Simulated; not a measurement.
## BaLiF3 under changes of volume

One of the cells (12.691 Å³/atom); the others are scaled copies at fixed shape and fractional positions:

```
Ba F Li
1.0
     3.98858    0.00000    0.00000
     0.00000    3.98858    0.00000
     0.00000    0.00000    3.98858
Ba F Li
1 3 1
Cartesian
  0.0000 0.0000 0.0000
  1.9943 0.0000 1.9943
  1.9943 1.9943 0.0000
  0.0000 1.9943 1.9943
  1.9943 1.9943 1.9943
```

The cell comes from a database or a generator and needn't be the stable form of this composition.

| Quantity | Value |
| --- | --- |
| Program | unnamed code |
| Functional | PBEsol |
| Potentials or basis | all-electron LAPW, scalar-relativistic |
| Cutoff | 284 eV (chosen from the basis error) |
| Basis error allowed | 0.001 eV/atom |
| k mesh | 7 × 7 × 7 |
| Occupations | fermi-dirac, width 0.05 eV |
| Spin | no spin polarisation |

```tsv
volume (Å³/atom)	energy over the lowest point (meV/atom)	pressure (GPa)	gap on the mesh (eV)
11.929	4.69	3.3	6.66
12.183	0.94	1.5	6.64
12.437	0.00	-0.2	6.61
12.691	1.54	-1.7	6.58
12.945	5.33	-3.0	6.55
13.198	11.09	-4.2	6.52
13.452	?	?	?
```

Task: What does the run at 13.452 Å³/atom give?

Result: Energy over the lowest point 18.61 meV/atom; pressure -5.3 GPa; gap on the mesh 6.49 eV.

Worked out: A Birch-Murnaghan fit of order 3 (a polynomial in V^(-2/3)) to the other rows has its minimum at 12.40 Å³/atom with B0 = V·E''(V) = 78 GPa and B' = 4.4. It gives 18.66 meV/atom at 13.452 Å³/atom, against the run's 18.61, and -dE/dV = -5.3 GPa, against -5.3. A straight line through the other rows of the gap, of slope -1.41 eV per unit of ln V (its deformation potential), extrapolates to 6.50 eV, against the run's 6.49.

Energies are extrapolated to zero smearing.

Caveats: spin-orbit coupling is left out, which moves the levels of the heavy elements; an odd mesh through Γ misses points on the zone boundary, where band edges often lie.

Cost: 7 timed runs behind this (PBEsol single point; inputs of 5 atoms) needed 2.9 to 3 s of wall time each (median 2.9 s), on 4 threads of Intel Xeon Platinum 8488C (Sapphire Rapids). Launch command: `dft run input.yaml --threads 4 --pin off --max-ram 12288MiB --backend cpu --events-out ev --progress --plain --runs-dir out`. The hosts were shared, so the times are rough. The program was a development build.
